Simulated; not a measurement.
**Structures of KNbO3: which is lowest?**

Plane-wave DFT with scalar-relativistic PAW potentials, cutoff 500 eV, Γ-centred meshes chosen by cell and gap, Gaussian smearing with energies taken to zero width. Every cell was relaxed (cell and atoms) in a run of its own, within the symmetry of its start. Functional: r2SCAN.

Relaxed structures (starts from databases or built by putting these elements on another compound's sites):
A. Amm2, 5 atoms in the computed cell, a = 3.966 Å, b = 5.715 Å, c = 5.742 Å; sites (symmetry × multiplicity) K mm2 × 2, Nb mm2 × 2, O m.. × 4 + mm2 × 2; start: database
B. Pm-3m, 5 atoms in the computed cell, a = 3.996 Å; sites (symmetry × multiplicity) K m-3m × 1, Nb m-3m × 1, O 4/mm.m × 3; start: database

Problem. Rank them by energy. Could pressure change the order?

Solution.
| structure | group | E − E(lowest) (meV/atom) | V (Å³/atom) | gap on mesh (eV) |
| --- | --- | --- | --- | --- |
| A | Amm2 | 0.0 | 13.02 | 2.50 |
| B | Pm-3m | 9.2 | 12.77 | 1.95 |

A is lowest, 9 meV/atom under B. The two lowest differ in volume by under 3 %, too little for a first-order estimate of what pressure does to that pair (other pairs aren't weighed here); with rigid cells even 3 % in favour of the higher one would need about 4 GPa. Other structures may lie lower than all of these, and vibrations aren't counted.

Time and hardware: of two timed runs behind this (r2SCAN cell relaxation; inputs of 5 atoms), the shorter took 28 s of wall time and the longer 9.5 min, on one thread of Arm Neoverse V2. Launch command: `dft run input.yaml --threads 1 --pin off --max-ram 2560MiB --backend cpu --events-out ev --progress --plain --runs-dir out`. The hosts were shared, and the program was a development build.
